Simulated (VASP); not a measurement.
# MnO (Manganosite) (Fm-3m) in VASP: density of states with PBE

Aim: the density of states of MnO (Manganosite) with PBE.

Everything below comes from runs of VASP 6.6.1. Logs are shortened: lines on timing, memory, paths and dates and some standing lists are left out, and cuts for length are marked.

**1. Starting point**

It takes space group Fm-3m (No. 225, cubic). Conventional cell: a = 4.102 Å, b = 4.102 Å, c = 4.102 Å, α = 90.00°, β = 90.00°, γ = 90.00°. Mn (site symmetry m-3m) has 6 O at 2.05 Å as nearest neighbours. O (site symmetry m-3m) has 6 Mn at 2.05 Å as nearest neighbours.

**2. Density of states, PBE**

The input, POSCAR:

```
MnO
1.0
    0.0000000000      2.0511003835      2.0511003835
    2.0511003835      0.0000000000      2.0511003835
    2.0511003835      2.0511003835      0.0000000000
Mn O
1 1
Direct
    0.0000000000      0.0000000000      0.0000000000
    0.5000000000      0.5000000000      0.5000000000
```

The input, INCAR.step1:

```
  PREC = Accurate
  ENCUT = 520
  EDIFF = 1E-6
  ISMEAR = 0
  SIGMA = 0.05
  LREAL = F
  LASPH = T
  NELM = 100
  ALGO = Normal
  ISIF = 2
  LWAVE = F
  LCHARG = T
  LMAXMIX = 4
  GGA = PE
  NBANDS = 16
```

The input, KPOINTS.step1:

```
Automatic mesh
0
Gamma
  14 14 14
```

The input, INCAR.step2:

```
  PREC = Accurate
  ENCUT = 520
  EDIFF = 1E-6
  ISMEAR = -5
  SIGMA = 0.05
  LREAL = F
  LASPH = T
  NELM = 100
  ALGO = Normal
  ISIF = 2
  LWAVE = F
  LCHARG = F
  LMAXMIX = 4
  GGA = PE
  LORBIT = 11
  NEDOS = 2001
  ICHARG = 11
```

The input, KPOINTS.step2:

```
Automatic mesh
0
Gamma
  21 21 21
```

Potentials or basis: VASP PAW PBE potentials, release 64 (Mn_pv, O).

Run with:

```sh
$ cat potpaw_PBE.64/Mn_pv/POTCAR potpaw_PBE.64/O/POTCAR > POTCAR
$ cp INCAR.step1 INCAR
$ cp KPOINTS.step1 KPOINTS
$ mpirun -np 1 vasp_std > vasp.out
$ cp INCAR.step2 INCAR
$ cp KPOINTS.step2 KPOINTS
$ mpirun -np 1 vasp_std > vasp.out
```

OUTCAR:

```text
PREC = Accurate
   ENCUT = 520
   EDIFF = 1E-6
   ISMEAR = -5
   LREAL = F
   LASPH = T
   NELM = 100
   ISIF = 2
   GGA = PE
   LORBIT = 11
   ICHARG = 11

 ion  position               nearest neighbor table
   1  0.000  0.000  0.000-   2 2.05   2 2.05   2 2.05   2 2.05   2 2.05   2 2.05
   2  0.500  0.500  0.500-   1 2.05   1 2.05   1 2.05   1 2.05   1 2.05   1 2.05

  LATTYP: Found a face centered cubic cell.
 ALAT       =     4.1022007670

  Lattice vectors:

 A1 = (   0.0000000000,   2.0511003835,   2.0511003835)
 A2 = (   2.0511003835,   0.0000000000,   2.0511003835)
 A3 = (   2.0511003835,   2.0511003835,   0.0000000000)

Analysis of symmetry for initial positions (statically):
=====================================================================
 Subroutine PRICEL returns:
 Original cell was already a primitive cell.

 Routine SETGRP: Setting up the symmetry group for a
 face centered cubic supercell.

 Subroutine GETGRP returns: Found 48 space group operations
 (whereof 48 operations were pure point group operations)
 out of a pool of 48 trial point group operations.

The static configuration has the point symmetry O_h .

Analysis of symmetry for dynamics (positions and initial velocities):
=====================================================================
 Subroutine PRICEL returns:
 Original cell was already a primitive cell.

 Routine SETGRP: Setting up the symmetry group for a
 face centered cubic supercell.

 Subroutine GETGRP returns: Found 48 space group operations
 (whereof 48 operations were pure point group operations)
 out of a pool of 48 trial point group operations.

The dynamic configuration has the point symmetry O_h .

 Subroutine INISYM returns: Found 48 space group operations
 (whereof 48 operations are pure point group operations),
 and found     1 'primitive' translations

----------------------------------------------------------------------------------------

                                     Primitive cell

  volume of cell :      17.2580

  direct lattice vectors                    reciprocal lattice vectors
     0.000000000  2.051100384  2.051100384    -0.243771589  0.243771589  0.243771589
     2.051100384  0.000000000  2.051100384     0.243771589 -0.243771589  0.243771589
     2.051100384  2.051100384  0.000000000     0.243771589  0.243771589 -0.243771589

  length of vectors
     2.900693980  2.900693980  2.900693980     0.422224778  0.422224778  0.422224778

  position of ions in fractional coordinates (direct lattice)
     0.000000000  0.000000000  0.000000000
     0.500000000  0.500000000  0.500000000

  ion indices of the primitive-cell ions
   primitive index   ion index
                 1           1
                 2           2

----------------------------------------------------------------------------------------

 KPOINTS: Automatic mesh

Automatic generation of k-mesh.
 Grid dimensions read from file:
 generate k-points for:   21   21   21

 Generating k-lattice:

  Cartesian coordinates                     Fractional coordinates (reciprocal lattice)
    -0.011608171  0.011608171  0.011608171     0.047619048  0.000000000  0.000000000
     0.011608171 -0.011608171  0.011608171     0.000000000  0.047619048  0.000000000
     0.011608171  0.011608171 -0.011608171     0.000000000  0.000000000  0.047619048

  Length of vectors
     0.020105942  0.020105942  0.020105942

  Shift w.r.t. Gamma in fractional coordinates (k-lattice)
     0.000000000  0.000000000  0.000000000

 TETIRR: Found   1276 inequivalent tetrahedra from    55566

 Subroutine IBZKPT returns following result:
 ===========================================

 Found    286 irreducible k-points:

 Following reciprocal coordinates:
            Coordinates               Weight
  0.000000  0.000000  0.000000      1.000000
  0.047619  0.000000  0.000000      8.000000
  0.095238  0.000000  0.000000      8.000000
  0.142857  0.000000  0.000000      8.000000
  0.190476  0.000000  0.000000      8.000000
  0.238095  0.000000  0.000000      8.000000
[... 16 lines left out ...]
 -0.428571  0.047619  0.000000     24.000000
 -0.380952  0.047619  0.000000     24.000000
 [... further k-points ...]
   k-points           NKPTS =    286   k-points in BZ     NKDIM =    286   number of bands    NBANDS=     13
   number of dos      NEDOS =   2001   number of ions     NIONS =      2
   total plane-waves  NPLWV =  13824
   dimension x,y,z NGX =    24 NGY =   24 NGZ =   24
   dimension x,y,z NGXF=    48 NGYF=   48 NGZF=   48
   ions per type =               1   1
   NGX,Y,Z   is equivalent  to a cutoff of  13.75, 13.75, 13.75 a.u.
   NGXF,Y,Z  is equivalent  to a cutoff of  27.51, 27.51, 27.51 a.u.
 SYSTEM =  unknown system
   PREC   = accura    normal or accurate (medium, high low for compatibility)
   ISTART =      0    job   : 0-new  1-cont  2-samecut
   ICHARG =     11    charge: 1-file 2-atom 10-const
   ISPIN  =      1    spin polarized calculation?
   LNONCOLLINEAR =      F non collinear calculations
   LSORBIT =      F    spin-orbit coupling
   LASPH  =      T    aspherical Exc in radial PAW
   ENCUT  =  520.0 eV  38.22 Ry    6.18 a.u.   5.39  5.39  5.39*2*pi/ulx,y,z
   NELM   =    100;   NELMIN=  2; NELMDL=  0     # of ELM steps
   EDIFF  = 0.1E-05   stopping-criterion for ELM
   LREAL  =      F    real-space projection
   EDIFFG = 0.1E-04   stopping-criterion for IOM
   NSW    =      0    number of steps for IOM
   IBRION =     -1    ionic relax: 0-MD 1-quasi-New 2-CG
   NFREE  =      0    steps in history (QN), initial steepest desc. (CG)
   ISIF   =      2    stress and relaxation
   ISYM   =      2    0-nonsym 1-usesym 2-fastsym
   POTIM  = 0.5000    time-step for ionic-motion
   TEBEG  =    0.0;   TEEND  =   0.0 temperature during run
   PSTRESS=    0.0 pullay stress
   NELECT =      19.0000    total number of electrons
   NUPDOWN=      -1.0000    fix difference up-down
   EMIN   =  10.00;   EMAX   =-10.00  energy-range for DOS
   EFERMI =   0.00;   METHOD = LEGACY
   ISMEAR =    -5;   SIGMA  =   0.05  broadening in eV -4-tet -1-fermi 0-gaus
   EFERMI_NEDOS =   21; number of points for ismear=-14 and -15
   IALGO  =     38    algorithm
   IMIX   =      4    mixing-type and parameters
     AMIX     =   0.40;   BMIX     =  1.00
     AMIX_MAG =   1.60;   BMIX_MAG =  1.00
  volume/ion in A,a.u.               =       8.63        58.23
  Fermi-wavevector in a.u.,A,eV,Ry     =   1.690425  3.194439 38.879125  2.857535
  Thomas-Fermi vector in A             =   2.772374
   LORBIT       =     11    0 simple, 1 ext, 2 COOP (PROOUT), +10 PAW based schemes
   GGA     = PE    functional components
   LHFCALC =     F    Hartree Fock is set to
   AEXX    =    0.0000 exact exchange contribution
   IVDW    =     0    specifies the selected vdW correction
   LEPSILON=     F    determine dielectric tensor
   LRPA    =     F    only Hartree local field effects (RPA)
 non-spin polarized calculation
 Fermi weights with tetrahedron method with Bloechl corrections
  energy-cutoff  :      520.00
  volume of cell :       17.26
 maximum number of plane-waves:       483
 NGX is ok and might be reduce to    24

 number of electron      19.0000003 magnetization

 Free energy of the ion-electron system (eV)
  ---------------------------------------------------
  ext. energy  EPLUGINS =         0.00000000
  ---------------------------------------------------
  free energy    TOTEN  =       -14.84450574 eV

  energy without entropy =      -14.84450574  energy(sigma->0) =      -14.84450574

 E-fermi :  10.3310     XC(G=0): -13.4267

 val. band max:       10.3338882769   @ k =   0.4762   0.2857   0.0476
 cond. band min:      10.3038599943   @ k =   0.3333   0.2381   0.0952
 fundamental gap:     -0.0300282826
 Fermi energy:        10.3310053143

 k-point     1 :       0.0000    0.0000    0.0000
  band No.  band energies     occupation
      1     -37.9411      2.00000
      2     -37.9411      2.00000
      3     -37.9411      2.00000
      4     -11.9467      2.00000
      5       5.5452      2.00000
      6       5.5452      2.00000
      7       5.5452      2.00000
      8       8.5917      2.00000
      9       8.5917      2.00000
     10       8.5917      2.00000
     11       9.3924      2.00000
     12       9.3924      2.00000
     13      12.0024      0.00000

 k-point     2 :       0.0476    0.0000    0.0000
  band No.  band energies     occupation
      1     -37.9455      2.00000
      2     -37.9416      2.00000
      3     -37.9416      2.00000
      4     -11.9175      2.00000
      5       5.3633      2.00000
      6       5.4513      2.00000
      7       5.4513      2.00000
      8       8.6305      2.00000
      9       8.6305      2.00000
     10       8.6405      2.00000
     11       9.4965      2.00000
     12       9.4965      2.00000
     13      12.1476      0.00000

 k-point     3 :       0.0952    0.0000    0.0000
  band No.  band energies     occupation
      1     -37.9582      2.00000
      2     -37.9430      2.00000
      3     -37.9430      2.00000
      4     -11.8310      2.00000
      5       4.8859      2.00000
      6       5.2043      2.00000
      7       5.2043      2.00000
      8       8.7335      2.00000
      9       8.7336      2.00000
     10       8.7569      2.00000
     11       9.7844      2.00000
     12       9.7844      2.00000
     13      12.5467      0.00000
[... 305 lines left out ...]
 k-point    23 :      -0.4286    0.0476    0.0000
  band No.  band energies     occupation
      1     -38.1271      2.00000
      2     -37.9654      2.00000
      3     -37.9614      2.00000
      4     -10.4705      2.00000
      5       0.6578      2.00000
      6       3.2053      2.00000
      7       3.2232      2.00000
      8      10.0182      2.00000
      9      10.0443      2.00000
     10      10.2898      2.15710
     11      12.4967      0.00000
     12      12.7491      0.00000
     13      15.5039      0.00000

 k-point    24 :      -0.3810    0.0476    0.0000
  band No.  band energies     occupation
      1     -38.1138      2.00000
      2     -37.9646      2.00000
      3     -37.9592      2.00000
      4     -10.5940      2.00000
      5       0.9373      2.00000
      6       3.3012      2.00000
      7       3.3588      2.00000
      8       9.8745      2.00000
      9       9.9037      2.00000
     10      10.1694      2.00000
     11      12.2330      0.00000
     12      12.6143      0.00000
     13      15.5221      0.00000

 [... further k-points ...]

------------------------ aborting loop because EDIFF is reached ----------------------------------------

  FORCE on cell =-STRESS in cart. coord.  units (eV):
  Direction    XX          YY          ZZ          XY          YZ          ZX
  --------------------------------------------------------------------------------------
  -------------------------------------------------------------------------------------
  Total        0.1628784      0.1628784      0.1628784      0.0000000     -0.0000000      0.0000000
  in kB       15.1210946     15.1210946     15.1210946      0.0000000     -0.0000000      0.0000000
  external PRESSURE =      15.1210946 kB  Pullay stress =       0.0000000 kB

 VOLUME and BASIS-vectors are now :
 -----------------------------------------------------------------------------
  energy-cutoff  :      520.00
  volume of cell :       17.26
      direct lattice vectors                 reciprocal lattice vectors
     0.000000000  2.051100384  2.051100384    -0.243771589  0.243771589  0.243771589
     2.051100384  0.000000000  2.051100384     0.243771589 -0.243771589  0.243771589
     2.051100384  2.051100384  0.000000000     0.243771589  0.243771589 -0.243771589

 POSITION                                       TOTAL-FORCE (eV/Angst)
 -----------------------------------------------------------------------------------
      0.00000      0.00000      0.00000         0.000000     -0.000000      0.000000
      2.05110      2.05110      2.05110        -0.000000      0.000000     -0.000000
 -----------------------------------------------------------------------------------
    total drift:                                0.000000     -0.000000     -0.000000

  FREE ENERGIE OF THE ION-ELECTRON SYSTEM (eV)
  ---------------------------------------------------
  free  energy   TOTEN  =       -14.8445057355 eV

  energy  without entropy=      -14.8445057355  energy(sigma->0) =      -14.84450574

 total charge

# of ion       s       p       d       tot
------------------------------------------
    1        0.230   6.247   5.249  11.726
    2        1.544   3.483   0.000   5.027
--------------------------------------------------
tot          1.774   9.730   5.249  16.753
```

Wall time 60 s (1 thread of AMD EPYC 7R13 (Zen 3), shared host); peak memory 0.16 GiB.

Results:

```yaml
Valence_electrons_inside_the_program's_atomic_spheres: Mn 11.73; O 5.03
```

States per cell in windows of 0.5 eV (zero at the Fermi level; states under -8 eV left out):
| from (eV) | total | Mn1_d | O2_p | Mn1_p | Mn1_s | O2_s | O2_d |
| --- | --- | --- | --- | --- | --- | --- | --- |
| -8.0 | 0.38 | 0.04 | 0.20 | 0.03 | 0.01 | 0.00 | 0.00 |
| -7.5 | 1.32 | 0.26 | 0.70 | 0.05 | 0.01 | 0.00 | 0.00 |
| -7.0 | 1.34 | 0.26 | 0.75 | 0.04 | 0.01 | 0.00 | 0.00 |
| -6.5 | 0.81 | 0.11 | 0.48 | 0.03 | 0.00 | 0.00 | 0.00 |
| -6.0 | 0.31 | 0.04 | 0.19 | 0.01 | 0.00 | 0.00 | 0.00 |
| -5.5 | 0.11 | 0.01 | 0.08 | 0.00 | 0.00 | 0.00 | 0.00 |
| -5.0 | 0.01 | 0.00 | 0.01 | 0.00 | 0.00 | 0.00 | 0.00 |
| -4.5 | 0.00 | 0.00 | 0.00 | 0.00 | 0.00 | 0.00 | 0.00 |
| -4.0 | 0.00 | 0.00 | 0.00 | 0.00 | 0.00 | 0.00 | 0.00 |
| -3.5 | 0.06 | 0.04 | 0.00 | 0.00 | 0.00 | 0.00 | 0.00 |
| -3.0 | 0.14 | 0.10 | 0.01 | 0.00 | 0.00 | 0.00 | 0.00 |
| -2.5 | 0.27 | 0.21 | 0.02 | 0.00 | 0.00 | 0.00 | 0.00 |
| -2.0 | 0.45 | 0.36 | 0.03 | 0.00 | 0.00 | 0.00 | 0.00 |
| -1.5 | 0.72 | 0.60 | 0.05 | 0.00 | 0.00 | 0.00 | 0.00 |
| -1.0 | 1.07 | 0.93 | 0.05 | 0.00 | 0.00 | 0.00 | 0.00 |
| -0.5 | 2.22 | 2.00 | 0.10 | 0.00 | 0.01 | 0.00 | 0.00 |
| 0.0 | 2.12 | 1.91 | 0.11 | 0.00 | 0.01 | 0.01 | 0.00 |
| 0.5 | 1.01 | 0.83 | 0.07 | 0.01 | 0.01 | 0.03 | 0.00 |
| 1.0 | 0.85 | 0.67 | 0.10 | 0.01 | 0.01 | 0.02 | 0.00 |
| 1.5 | 0.69 | 0.52 | 0.12 | 0.01 | 0.00 | 0.01 | 0.00 |
| 2.0 | 0.55 | 0.39 | 0.12 | 0.00 | 0.00 | 0.01 | 0.00 |
| 2.5 | 0.02 | 0.00 | 0.00 | 0.00 | 0.01 | 0.00 | 0.00 |
| 3.0 | 0.03 | 0.00 | 0.00 | 0.00 | 0.01 | 0.01 | 0.00 |
| 3.5 | 0.04 | 0.00 | 0.01 | 0.00 | 0.01 | 0.01 | 0.00 |
| 4.0 | 0.06 | 0.00 | 0.01 | 0.00 | 0.01 | 0.01 | 0.00 |
| 4.5 | 0.08 | 0.00 | 0.02 | 0.01 | 0.01 | 0.01 | 0.00 |
| 5.0 | 0.17 | 0.01 | 0.03 | 0.03 | 0.02 | 0.02 | 0.00 |
| 5.5 | 0.17 | 0.01 | 0.03 | 0.03 | 0.02 | 0.02 | 0.00 |
| 6.0 | 0.19 | 0.01 | 0.04 | 0.03 | 0.02 | 0.02 | 0.00 |
| 6.5 | 0.19 | 0.01 | 0.04 | 0.03 | 0.02 | 0.01 | 0.00 |
| 7.0 | 0.20 | 0.01 | 0.04 | 0.04 | 0.02 | 0.01 | 0.00 |
| 7.5 | 0.20 | 0.01 | 0.04 | 0.03 | 0.03 | 0.01 | 0.00 |

Caveat: an odd number of electrons without spin polarisation forces a metal; a magnetic or distorted state may lie lower; the run has no spin polarisation; semilocal functionals often make such compounds metallic where correlation or magnetic order opens a gap, which also shifts bond lengths; tetrahedron occupations give inexact forces and stress in metals. Spin polarisation is off, so any magnetic state and its effect on volume and gap are missing.
